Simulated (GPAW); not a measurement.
# ZrO2 (Fm-3m) in GPAW: settings compared

The runs below take ZrO2 through equation of state, with r2SCAN+D3(BJ), AM05.

Everything below comes from runs of GPAW 26.7.0. Logs are shortened: lines on timing, memory, paths and dates and some standing lists are left out, and cuts for length are marked. The log counts tension as positive stress, the text compression.

## 1. Starting point

Symmetry: Fm-3m, No. 225, cubic system. Conventional cell: a = 5.090 Å, b = 5.090 Å, c = 5.090 Å, α = 90.00°, β = 90.00°, γ = 90.00°. Zr (site symmetry m-3m) is surrounded by 8 O at 2.20 Å. O (site symmetry -43m) is surrounded by 4 Zr at 2.20 Å.

Measurements of this composition are mostly on another form, of space group No. 14.

## 2. Equation of state, r2SCAN+D3(BJ)

run.py

```python
from ase import Atoms
from ase.calculators.mixing import SumCalculator
from ase.eos import EquationOfState
from ase.io import Trajectory
from ase.units import GPa
from dftd3.ase import DFTD3
from gpaw import GPAW, PW

atoms = Atoms(['Zr', 'O', 'O'],
              cell=[[0.0, 2.5450727058, 2.5450727058],
                    [2.5450727058, 0.0, 2.5450727058],
                    [2.5450727058, 2.5450727058, 0.0]],
              scaled_positions=[[0.0, 0.0, 0.0],
                                [0.75, 0.75, 0.75],
                                [0.25, 0.25, 0.25]],
              pbc=True)

traj = Trajectory('eos.traj', 'w')
volumes, energies = [], []
for x in [0.94, 0.96, 0.98, 1.0, 1.02, 1.04, 1.06]:
    a = atoms.copy()
    a.set_cell(atoms.cell * x**(1 / 3), scale_atoms=True)
    calc = GPAW(mode=PW(800),
                xc='MGGA_X_R2SCAN+MGGA_C_R2SCAN',
                kpts={'size': (7, 7, 7), 'gamma': True},
                occupations={'name': 'fermi-dirac', 'width': 0.05},
                nbands=24,
                convergence={'density': 1e-05, 'energy': 1e-05},
                maxiter=150,
                txt=f'eos-{x:.2f}.txt')
    a.calc = SumCalculator([calc, DFTD3(method='r2scan', damping='d3bj')])
    energies.append(a.get_potential_energy())
    volumes.append(a.get_volume())
    p = -a.get_stress()[:3].mean() / GPa
    calc.write(f'eos-{x:.2f}.gpw')
    traj.write(a)
    print(f'{x:.2f} {volumes[-1]:10.4f} A^3 {energies[-1]:14.6f} eV {p:9.3f} GPa', flush=True)

v0, e0, B = EquationOfState(volumes, energies, eos='birchmurnaghan').fit()
print(f'V0 = {v0:.4f} A^3, E0 = {e0:.6f} eV, B0 = {B / GPa:.2f} GPa')
```

Potentials or basis: GPAW PAW data sets (gpaw-data 1.2.1), pw.

Started as:

```
$ OMP_NUM_THREADS=1 python run.py
```

Output:

```text
__  _  _
 | _ |_)|_||  |
 |__||  | ||/\| - 26.7.0

Input parameters:
  mode=PW(ecut=800.0),
  convergence={'density': 1e-05, 'energy': 1e-05},
  kpts=MonkhorstPack(size=(7, 7, 7), gamma=True),
  maxiter=150,
  nbands=24,
  occupations=Occupations(name='fermi-dirac', width=0.05),
  xc=XC(name='MGGA_X_R2SCAN+MGGA_C_R2SCAN')

Diagonalizing LCAO Hamiltonian
Converting LCAO to pw mode

                   O

           O

       Zr

Atoms  # Å, Bohr magnetons
|   | symbol |        x |        y |        z |    initial magnetic moments |
|---|--------|----------|----------|----------|-----------------------------|
| 0 |     Zr | 0.000000 | 0.000000 | 0.000000 | ( 0.0000,  0.0000,  0.0000) |
| 1 |      O | 3.739677 | 3.739677 | 3.739677 | ( 0.0000,  0.0000,  0.0000) |
| 2 |      O | 1.246559 | 1.246559 | 1.246559 | ( 0.0000,  0.0000,  0.0000) |

Unit cell  # Å
| periodic |        x |        y |        z |  lengths |    angles |
|----------|----------|----------|----------|----------|-----------|
|      yes | 0.000000 | 2.493118 | 2.493118 | 3.525801 | 60.000000 |
|      yes | 2.493118 | 0.000000 | 2.493118 | 3.525801 | 60.000000 |
|      yes | 2.493118 | 2.493118 | 0.000000 | 3.525801 | 60.000000 |

Number of symmetries: 48
Symmetry operations  # r_c * U_cc + t_c -> r_c
|    | kind |            matrix            |
|----|------|------------------------------|
|  0 |  σ   |  1, 0, 0,  1, 0,-1,  1,-1, 0 |
|  1 |  C2  |  1, 0, 0,  1,-1, 0,  1, 0,-1 |
|  2 |  E   |  1, 0, 0,  0, 1, 0,  0, 0, 1 |
|  3 |  σ   |  1, 0, 0,  0, 0, 1,  0, 1, 0 |
|  4 |  C4  |  1, 0,-1,  1, 0, 0,  1,-1, 0 |
|  5 |  S6  |  1, 0,-1,  1,-1, 0,  1, 0, 0 |
|  6 |  σ   |  1, 0,-1,  0, 1,-1,  0, 0,-1 |
|  7 |  C3  |  1, 0,-1,  0, 0,-1,  0, 1,-1 |
|  8 |  S6  |  1,-1, 0,  1, 0, 0,  1, 0,-1 |
|  9 |  C4  |  1,-1, 0,  1, 0,-1,  1, 0, 0 |
| 10 |  C3  |  1,-1, 0,  0,-1, 1,  0,-1, 0 |
| 11 |  σ   |  1,-1, 0,  0,-1, 0,  0,-1, 1 |
| 12 |  σ   |  0, 1, 0,  1, 0, 0,  0, 0, 1 |
| 13 |  C4  |  0, 1, 0,  0, 1,-1, -1, 1, 0 |
| 14 |  C3  |  0, 1, 0,  0, 0, 1,  1, 0, 0 |
| 15 |  S6  |  0, 1, 0, -1, 1, 0,  0, 1,-1 |
| 16 |  C2  |  0, 1,-1,  1, 0,-1,  0, 0,-1 |
| 17 |  σ   |  0, 1,-1,  0, 1, 0, -1, 1, 0 |
| 18 |  S4  |  0, 1,-1,  0, 0,-1,  1, 0,-1 |
| 19 |  C4  |  0, 1,-1, -1, 1, 0,  0, 1, 0 |
| 20 |  C3  |  0, 0, 1,  1, 0, 0,  0, 1, 0 |
| 21 |  σ   |  0, 0, 1,  0, 1, 0,  1, 0, 0 |
| 22 |  S6  |  0, 0, 1,  0,-1, 1, -1, 0, 1 |
| 23 |  C4  |  0, 0, 1, -1, 0, 1,  0,-1, 1 |
| 24 |  S4  |  0, 0,-1,  1, 0,-1,  0, 1,-1 |
| 25 |  C3  |  0, 0,-1,  0, 1,-1,  1, 0,-1 |
| 26 |  C2  |  0, 0,-1,  0,-1, 0, -1, 0, 0 |
| 27 |  S6  |  0, 0,-1, -1, 0, 0,  0,-1, 0 |
| 28 |  S4  |  0,-1, 1,  1,-1, 0,  0,-1, 0 |
| 29 |  C4  |  0,-1, 1,  0, 0, 1, -1, 0, 1 |
| 30 |  C2  |  0,-1, 1,  0,-1, 0,  1,-1, 0 |
| 31 |  σ   |  0,-1, 1, -1, 0, 1,  0, 0, 1 |
| 32 |  C3  |  0,-1, 0,  1,-1, 0,  0,-1, 1 |
| 33 |  S6  |  0,-1, 0,  0, 0,-1, -1, 0, 0 |
| 34 |  S4  |  0,-1, 0,  0,-1, 1,  1,-1, 0 |
| 35 |  C2  |  0,-1, 0, -1, 0, 0,  0, 0,-1 |
| 36 |  C2  | -1, 1, 0,  0, 1, 0,  0, 1,-1 |
| 37 |  S6  | -1, 1, 0,  0, 1,-1,  0, 1, 0 |
| 38 |  S4  | -1, 1, 0, -1, 0, 1, -1, 0, 0 |
| 39 |  C3  | -1, 1, 0, -1, 0, 0, -1, 0, 1 |
| 40 |  S6  | -1, 0, 1,  0, 0, 1,  0,-1, 1 |
| 41 |  C2  | -1, 0, 1,  0,-1, 1,  0, 0, 1 |
| 42 |  C3  | -1, 0, 1, -1, 1, 0, -1, 0, 0 |
| 43 |  S4  | -1, 0, 1, -1, 0, 0, -1, 1, 0 |
| 44 |  C2  | -1, 0, 0,  0, 0,-1,  0,-1, 0 |
| 45 |  i   | -1, 0, 0,  0,-1, 0,  0, 0,-1 |
| 46 |  σ   | -1, 0, 0, -1, 1, 0, -1, 0, 1 |
| 47 |  C2  | -1, 0, 0, -1, 0, 1, -1, 1, 0 |

BZ-sampling:
  Number of BZ points: 343
  Number of IBZ points: 20

  Monkhorst-Pack size: [7, 7, 7]
  Monkhorst-Pack shift: [0, 0, 0]

K-points  # in reciprocal-cell coordinates
|     |                                coordinates |     weight |
|-----|--------------------------------------------|------------|
|   0 | (  0.00000000,   0.00000000,   0.00000000) | 0.00291545 |
|   1 | (  0.14285714,   0.14285714,   0.00000000) | 0.01749271 |
|   2 | (  0.14285714,   0.14285714,   0.14285714) | 0.02332362 |
|   3 | (  0.28571429,   0.14285714,   0.14285714) | 0.03498542 |
|   4 | (  0.28571429,   0.28571429,   0.00000000) | 0.01749271 |
|   5 | (  0.28571429,   0.28571429,   0.14285714) | 0.06997085 |
|   6 | (  0.28571429,   0.28571429,   0.28571429) | 0.02332362 |
|   7 | (  0.42857143,  -0.28571429,  -0.28571429) | 0.03498542 |
|   8 | (  0.42857143,   0.28571429,  -0.42857143) | 0.13994169 |
|   9 | (  0.42857143,   0.28571429,  -0.28571429) | 0.06997085 |
| ... |                                            |            |
|  19 | (  0.42857143,   0.42857143,   0.42857143) | 0.02332362 |

Plane wave coefficients: 1639
Cutoff: 800.0 eV

Spin-components: 1 (collinear spins)
Bands:           24
Projectors:      16
Spin-degeneracy: 2
Datatype:        complex128

Parallelization:
  kpt:    1
  domain: 1
  band:   1

Density:
  Valence electrons: 24.0
  Components: 1
  Grid points: [24 24 24]
  Charge: 0.0  # |e|

Potential:
  Grid points: [24 24 24]

species:
  Zr:
    name:    Zirconium
    Z:       40.0
    valence: 12
    core:    28
    charge:  0.0  # [|e|]
    compensation charges:
      type: gauss
      rc: 0.40  # [Å]
      lmax: 2
    cutoffs:
      filter: 2.39  # [Å]
      core: 1.59  # [Å]
    projectors
    | kind |    occ | energy [eV] | rcut [Å] |
    |------|--------|-------------|----------|
    |   4s |  2.000 |     -54.478 |    1.323 |
    |   5s |  2.000 |      -4.438 |    1.323 |
    |   4p |  6.000 |     -32.467 |    1.334 |
    |   5p |  0.000 |      -1.470 |    1.334 |
    |   4d |  2.000 |      -3.600 |    1.244 |
    |    d |        |      23.611 |    1.244 |

    Using partial waves for Zr as LCAO basis

  O:
    name:    Oxygen
    Z:       8.0
    valence: 6
    core:    2
    charge:  0.0  # [|e|]
    compensation charges:
      type: gauss
      rc: 0.21  # [Å]
      lmax: 2
    cutoffs:
      filter: 1.17  # [Å]
      core: 0.83  # [Å]
    projectors
    | kind |    occ | energy [eV] | rcut [Å] |
    |------|--------|-------------|----------|
    |   2s |  2.000 |     -23.961 |    0.688 |
    |   2p |  4.000 |      -9.029 |    0.598 |
    |    s |        |       3.251 |    0.688 |
    |    p |        |      18.182 |    0.598 |
    |    d |        |       0.000 |    0.619 |

    Using partial waves for O as LCAO basis

Reference energy: -101975.275837  # eV

eigensolver:
  PPCG
  Converge bands: occupied
  niter=2

density mixing:
  MSR1-Mixer
  Pratt-step length: 0.05
  Maximum mixing coefficient: 0.75
  Old densities: 10
  SVD Regularization: 0.005
  Good broyden scale: 1.0
  Trust region scale: 1.0
  Backstep threshold: 4.0
  History deletion threshold: 6.0
  Fourier metric: weight=20.0, sigma=0.015

occupation numbers:
  Fermi-Dirac:
    width: 0.0500  # eV

poisson solver:
  ecut: 6400.0  # eV

xc functional:
  name: MGGA_X_R2SCAN+MGGA_C_R2SCAN with 2 nearest neighbor stencil

convergence criteria:
- Maximum integral of absolute [dens]ity change: 1e-05 electrons / valence electron
- Maximum [total energy] change in last 3 cyles: 1e-05 eV / valence electron
- Maximum integral of absolute [eigenst]ate change: 4e-08 eV^2 / valence electron
maximum number of iterations: 150

SCF iterations
|iter     | |      energy | eigst |  dens |
|---------|-|-------------|-------|-------|
|iter:   1| |  -55.446916 | +0.12 |       |
|iter:   2| |  -45.002224 | -1.19 | -0.81 |
|iter:   3| |  -42.942541 | -0.34 | -0.84 |
|iter:   4| |  -42.123856 | -1.32 | -1.15 |
|iter:   5| |  -42.132513 | -2.44 | -1.65 |
|iter:   6| |  -42.123382 | -3.15 | -2.14 |
|iter:   7| |  -42.123401 | -4.74 | -3.09 |
|iter:   8| |  -42.123407c| -6.05 | -3.68 |
|iter:   9| |  -42.123407c| -7.21 | -4.39 |
|iter:  10| |  -42.123407c| -8.20c| -5.35c|

Converged in 10 steps
Energy contributions relative to reference atoms: (reference = -101975.275837)

Energy contributions:
  Kinetic:          31.458365
  Coulomb:         -32.659024
  Zero:              0.451376
  External:          0.000000
  Xc:              -41.374124
  Entropy:          -0.000000
  Spinorbit:         0.000000
  ----------------------------
  Free energy:     -42.123407
  Extrapolated:    -42.123407

dipole moment: (-18.232030, -18.232030, -18.232030)  # |e|*Ang

Fermi level: 11.288
Eigenvalues  # (at kpt = [0.000, 0.000, 0.000])
| band index |      eig [eV] | occ [0-2] |
|------------|---------------|-----------|
|          0 |       -40.661 |     2.000 |
|        ... |               |           |
|          4 |       -10.852 |     2.000 |
|          5 |        -8.101 |     2.000 |
|          6 |         2.924 |     2.000 |
|          7 |         2.924 |     2.000 |
|          8 |         2.924 |     2.000 |
|          9 |         8.041 |     2.000 |
[... 8 lines left out ...]
|         18 |        24.398 |     0.000 |
|         19 |        24.398 |     0.000 |
|        ... |               |           |
|         23 |        34.457 |     0.000 |

Gap: 4.181 eV
Transition (v -> c):
  (s=0, k=15, n=11, [0.43, 0.43, -0.14]) -> (s=0, k=0, n=12, [0.00, 0.00, 0.00])
Direct/indirect transitions are different
Direct gap: 4.651 eV
Transition at: (s=0, k=0, n=11, [0.00, 0.00, 0.00])

Stress tensor  # eV/Ang^3
|         x |         y |         z |
|-----------|-----------|-----------|
| -0.100535 |  0.000000 |  0.000000 |
|  0.000000 | -0.100535 | -0.000000 |
|  0.000000 | -0.000000 | -0.100535 |

# Writing to eos-0.94.gpw (mode='')
```

Wall time 4.4 min (1 thread of AMD EPYC 7B13 (Zen 3), shared host); peak memory 0.89 GiB.

Results:

```yaml
Equilibrium_volume: "10.85 Å³/atom (rough: see the caveat)"
Bulk_modulus: 260 GPa (rough)
```

Energy against volume, from the lowest point:
```
volume (Å³/atom)  energy (meV/atom)
          10.331              21.73
          10.551               6.71
          10.770               0.00
          10.990               0.83
          11.210               8.44
          11.430              22.15
          11.650              41.30
```

Caveat: the PAW data sets were made with another functional, which shifts forces and pressure a little.

[end of part 1 of 2]
